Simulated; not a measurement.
**What moves the pressure of VIr?**

```yaml
crystal:
  lattice:
    - [2.74700, 0.00000, 0.00000]
    - [0.00000, 2.74700, 0.00000]
    - [0.00000, 0.00000, 3.63273]
  atoms:
    - { symbol: V, position: [0.50000, 0.50000, 0.50000] }
    - { symbol: Ir, position: [0.00000, 0.00000, 0.00000] }
```

Atom numbers follow the list: V1, Ir2.

The cell is the one relaxed in the Materials Project (mp-1281), not relaxed further here; entries there can be hypothetical.

Method: DFT, r2SCAN, all-electron LAPW, scalar-relativistic.

Settings: a Γ-centred 13×13×10 k mesh, Fermi–Dirac smearing of 0.05 eV, basis error target 0.5 meV/atom, no spin polarisation.

Spin–orbit coupling is off unless a change turns it on.

In this reference run the pressure is -1.2 GPa (positive in compression). Each change below is made alone, on the same k mesh, with fractional coordinates held unless an atom is moved; x, y and z are the Cartesian axes.

Problem. Order the changes by the shift of the pressure, most negative first.
A. equal xy, yz and zx engineering shear strains of -2 %
B. volume scaled by 1.025
C. z strained by +1 % at fixed volume
D. volume scaled by 0.975

Solution. B (-6.8 GPa), C (0.0 GPa), A (+0.3 GPa), D (+7.8 GPa).

Cost: 5 timed runs behind this (inputs of 2 atoms) took 61 s to 2.7 min of wall time each (median 73 s), on one thread of Arm Neoverse V1 or Intel Xeon Platinum 8488C (Sapphire Rapids). Launch command: `dft run input.yaml --threads 1 --pin off --max-ram 2048MiB --backend cpu --events-out ev --progress --plain --runs-dir out`. The hosts were shared with other jobs. The program was a development build.
